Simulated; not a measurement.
## SrPb3, space group Pm-3m: a comparison of functionals at one structure

Computed with the program's Python interface.

`srpb3.cif`
```cif
data_SrPb3
_cell_length_a 5.004822
_cell_length_b 5.004822
_cell_length_c 5.004822
_cell_angle_alpha 90.00000
_cell_angle_beta 90.00000
_cell_angle_gamma 90.00000
_symmetry_space_group_name_H-M 'P 1'
_symmetry_Int_Tables_number 1
loop_
_symmetry_equiv_pos_as_xyz
'x, y, z'
loop_
_atom_site_label
_atom_site_type_symbol
_atom_site_fract_x
_atom_site_fract_y
_atom_site_fract_z
Sr1 Sr    0.000000    0.000000    0.000000
Pb2 Pb    0.000000    0.500000    0.500000
Pb3 Pb    0.500000    0.000000    0.500000
Pb4 Pb    0.500000    0.500000    0.000000
```

The script, `xc_srpb3.py`:
```python
# -*- coding: utf-8 -*-
"""One structure of SrPb3 under several functionals."""

import warnings

import dft
from ase.io import read

CUTOFF_EV = 600
MESH = (4, 4, 4)
FILLING = "cold"
SMEARING_WIDTH = 0.1

warnings.simplefilter("ignore", dft.DeckWarning)

atoms = read("srpb3.cif")
structure = dft.Crystal.from_ase(atoms)

calc = (
    structure.calculation()
    .pseudopotentials("paw")
    .basis(CUTOFF_EV)
    .kpoints(*MESH)
    .occupations(FILLING, width=SMEARING_WIDTH)
    .forces()
    .stress()
)

rows = []
for value in ["pbesol", "pbe", "r2scan", "blyp"]:
    data = calc.functional(value).run().report
    rows.append((value, data["free_energy_ev"] / len(data["lattice"]["sites"]), data["n_iterations"], sum(data["stress_gpa"][i][i] for i in range(3)) / 3, max(abs(f) for row in data["forces_ev_ang"] for f in row), data["n_kpoints"]))

print("  functional   F/atom (eV)    iterations       P (GPa)  max force (eV/A)      k-points")
for row in rows:
    print(f"{str(row[0]):>12s}  {row[1]:12.5f}  {row[2]:12d}  {row[3]:12.3f}  {row[4]:16.4f}  {row[5]:12d}")
```

```console
$ python xc_srpb3.py
  functional   F/atom (eV)    iterations       P (GPa)  max force (eV/A)      k-points
      pbesol   -9689.61196             6        -0.832            0.0000            10
         pbe   -9816.18393             6         1.634            0.0000            10
      r2scan   -9829.81864             6         0.646            0.0000            10
        blyp   -9840.43152             6         4.443            0.0000            10
```

From lowest to highest: PBEsol (-0.8 GPa), r2SCAN (0.6 GPa), PBE (1.6 GPa) and BLYP (4.4 GPa). At a fixed cell a lower pressure usually means a smaller equilibrium volume, so PBEsol prefers the smallest cell and BLYP the largest.

BLYP can be off by several per cent in the lattices of metals, and by several GPa in the pressure at a fixed cell. For a metal this k-point mesh is coarse: on a finer one energies can move by several to tens of meV an atom and pressures by half a GPa or more, differences at one mesh by less. Forces vanish by symmetry here and test nothing. Pressure is positive in compression. Spin-orbit coupling, which matters for elements this heavy, is left out. The structure comes from a database of computed cells and needn't be a stable or known phase. Total energies of different functionals can't be compared; pressures, moments and gaps at this one structure can. The whole script took 9.2 s on 1 thread of Intel(R) Xeon(R) 6975P-C (Granite Rapids), on a shared host, peak memory 0.82 GiB.

(A comment or docstring line of the script was reworded after the run, the code is as it ran; lines on the test bed's own set-up are left out of the output.)
